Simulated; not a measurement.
BrCl: what symmetry allows forces and stress to be

```
Br Cl
1.0
     4.03660   -2.61713    0.01587
     4.03660    2.61713   -0.01587
     0.00000   -0.05030    8.12079
Br Cl
2 2
Direct
  0.01440 0.01440 0.00000
  0.00807 0.00807 0.50000
  0.30121 0.67632 0.26435
  0.67632 0.30121 0.73565
```

Computed with an electronic-structure code, DFT PBE, scalar-relativistic, plane waves, PAW.

Settings: cutoff 420 eV, Γ-centred mesh 8×8×4 on the computed 4-atom cell, Gaussian smearing of 0.02 eV; no spin polarisation.

This distorted cell has space group C2, with 2 operations.

Q: Without a calculation: in which directions can each atom feel a force?

A: A force must be left unchanged by every operation that keeps its atom in place, so it lies in the space that those operations leave fixed. Atoms that the group maps onto each other feel forces of one size.
```json
{"atom": "Br1", "site symmetry": "2", "operations at the site": "2", "equivalent to atom": "1", "allowed force (Cartesian)": "along (1.00, 0.00, 0.00)"}
{"atom": "Br2", "site symmetry": "2", "operations at the site": "2", "equivalent to atom": "2", "allowed force (Cartesian)": "along (1.00, 0.00, 0.00)"}
{"atom": "Cl3", "site symmetry": "1", "operations at the site": "1", "equivalent to atom": "3", "allowed force (Cartesian)": "any direction"}
{"atom": "Cl4", "site symmetry": "1", "operations at the site": "1", "equivalent to atom": "3", "allowed force (Cartesian)": "any direction"}
```

That leaves 5 independent force components of 12, tied by 1 condition that the forces sum to zero, so 4 remain. A relaxation in this cell that keeps the symmetry moves the atoms in these directions alone.

Q: And the stress tensor?

A: It must be invariant under the point group, which leaves 4 independent components: xz, xy vanish.

Q: Do the computed values obey this?

A: Yes. Forces (eV/Å):
```
Br1 -0.336  0.000  0.000
Br2 -0.303  0.000  0.000
Cl3  0.320  1.240 -0.391
Cl4  0.320 -1.240  0.391
```

Stress (GPa, compression positive, xx yy zz yz xz xy): -0.11 -3.82 -5.52 1.21 0.00 0.00. The program imposes the same operations on density, forces and stress, so this confirms the analysis and is no independent test of the calculation.

The cell holds chains, and where no dispersion correction was added their binding is poorly described.

The PBE single point behind this (4 atoms in its input) took 48 s (wall time) on one thread (processor not recorded). Launch command: `dft run input.yaml --threads 1 --pin off --max-ram 1331MiB --backend cpu --events-out ev --progress --plain --runs-dir out`. The program was a development build.
